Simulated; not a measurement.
TiPbO3: single run

Run with:

```bash
dft run input.yaml --threads 1 --pin off --max-ram 2560MiB --backend cpu --events-out ev --progress --plain --runs-dir out
```

Input:

```yaml
crystal:
  lattice:
    - [3.90179345, 0.0, 0.0]
    - [0.0, 3.90179345, 0.0]
    - [0.0, 0.0, 4.17827484]
  atoms:
    - { symbol: Pb, position: [0.0, 0.0, 0.0] }
    - { symbol: Ti, position: [0.5, 0.5, 0.54] }
    - { symbol: O, position: [0.5, 0.5, 0.118] }
    - { symbol: O, position: [0.5, 0.0, 0.621] }
    - { symbol: O, position: [0.0, 0.5, 0.621] }
  symmetry: { tolerance: 0.0003 }
kpoints:
  mp_grid: { grid: [5, 5, 4], shift: [0, 0, 0] }
magnetization:
  spin_polarized: false
scf:
  occupations: { method: gaussian, width: 0.0961 }
  max_iter: 75
hamiltonian:
  pseudopotentials: { kind: paw }
  xc: r2scan
basis:
  ecutwfc: "30 meV"
output:
  forces: true
  stress: true
  eigenvalues: true
```

Origin of the cell: a database entry, scaled a little.

Output:

```
Error: inconsistent input (basis.ecutwfc, kpoints): the smallest per-k basis holds n_pw = 0 plane waves (k-point 1, counted from 0 among those solved) but the deck needs at least 23 band(s) per channel, and no run solves more bands than the smallest per-k basis has plane waves; raise basis.ecutwfc until the smallest per-k basis, which caps the automatic band count, holds at least 23 plane waves
```

Q: Why did it fail?

A: It holds a cutoff in the wrong unit: `basis.ecutwfc` typed as "30 meV". The input was rejected before any iteration.

Run time: the run behind this (5 atoms in its input) lasted 0.23 s of wall time on one thread of Arm Neoverse V2, with a peak memory of 0.086 GiB. The host was shared, and the program was a development build.
